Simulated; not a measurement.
## Two runs on WC

The geometry is COD entry 2102244, unchecked; take it as a test cell. The listed cell was then made from it by scaling, straining or moving an atom.

First run: DFT, PBE, all-electron LAPW, scalar-relativistic.

Command: `dft run input.yaml --threads 1 --pin off --max-ram 2048MiB --backend cpu --events-out ev --progress --plain --runs-dir out` The run took 55 s on 1 thread of Arm Neoverse V1 (shared host), peak memory 0.47 GiB.

```yaml
crystal:
  lattice:
    - [2.8417946007, 0.0, 0.0]
    - [-1.4208973004, 2.4610663166, 0.0]
    - [0.0, 0.0, 2.7717403707]
  atoms:
    - { symbol: W, position: [0.0, 0.0, 0.0] }
    - { symbol: C, position: [0.6666666667, 0.3333333333, 0.5] }
kpoints:
  mp_grid: { grid: [13, 13, 12] }
scf:
  occupations: { method: fermi_dirac, width: 0.05 }
hamiltonian:
  xc: pbe
  pseudopotentials: { kind: all_electron, lapw: { basis_error: 0.001 } }
output:
  forces: true
  stress: true
  eigenvalues: true
```

Result: converged; pressure 37.7 GPa; no gap on the k mesh; 8 SCF iterations.

Spin–orbit coupling is left out, though it moves levels of the heavy atoms by tenths of an eV or more.

The input is then changed:

```diff
@@ -8,5 +8,5 @@
     - { symbol: C, position: [0.6666666667, 0.3333333333, 0.5] }
 kpoints:
-  mp_grid: { grid: [13, 13, 12] }
+  mp_grid: { grid: [4, 4, 4] }
 scf:
   occupations: { method: fermi_dirac, width: 0.05 }
```

Predict the outcome of the changed run.

It converged; energy at zero smearing +33.5 meV/atom from the first run; pressure 38.8 GPa; no gap on the k mesh; 8 SCF iterations.
